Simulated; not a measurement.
AlCu3 under changes of volume

One of the cells (12.044 Å³/atom); the others are scaled copies at fixed shape and fractional positions:

```
CELL_PARAMETERS angstrom
0.00000 2.88801 2.88801
2.88801 0.00000 2.88801
2.88801 2.88801 0.00000
ATOMIC_POSITIONS crystal
Cu 0.75000 0.75000 0.75000
Cu 0.25000 0.25000 0.25000
Cu 0.50000 0.50000 0.50000
Al 0.00000 0.00000 0.00000
```

The cell comes from a database or a generator and needn't be the stable form of this composition.

* Program: an electronic-structure code
* Functional: r2SCAN
* Potentials or basis: all-electron LAPW, scalar-relativistic
* Cutoff: 287 eV (chosen from the basis error)
* Basis error allowed: 0.002 eV/atom
* k mesh: 8 × 8 × 8
* Occupations: fermi-dirac, width 0.05 eV
* Spin: no spin polarisation

| volume (Å³/atom) | energy over the lowest point (meV/atom) | pressure (GPa) |
| --- | --- | --- |
| 11.321 | 24.69 | 11.2 |
| 11.562 | 10.92 | 7.2 |
| 11.803 | 2.91 | 3.6 |
| 12.044 | 0.00 | 0.3 |
| 12.285 | ? | ? |
| 12.526 | 7.46 | -5.1 |
| 12.767 | 16.89 | -7.4 |

**Question.** What does the run at 12.285 Å³/atom give?

**Answer.** Energy over the lowest point 1.68 meV/atom; pressure -2.5 GPa.

Worked out: A Birch-Murnaghan fit of order 3 (a polynomial in V^(-2/3)) to the other rows has its minimum at 12.07 Å³/atom with B0 = V·E''(V) = 150 GPa and B' = 4.6. It gives 1.69 meV/atom at 12.285 Å³/atom, against the run's 1.68, and -dE/dV = -2.5 GPa, against -2.5.

Energies are extrapolated to zero smearing.

Time and hardware: 7 timed runs behind this (r2SCAN single point; inputs of 4 atoms) took 12 to 13 s of wall time each (median 12 s), on 2 threads of Arm Neoverse V2. Launch command: `dft run input.yaml --threads 2 --pin off --max-ram 8192MiB --backend cpu --events-out ev --progress --plain --runs-dir out`. The hosts were shared with other jobs. The program was a development build.
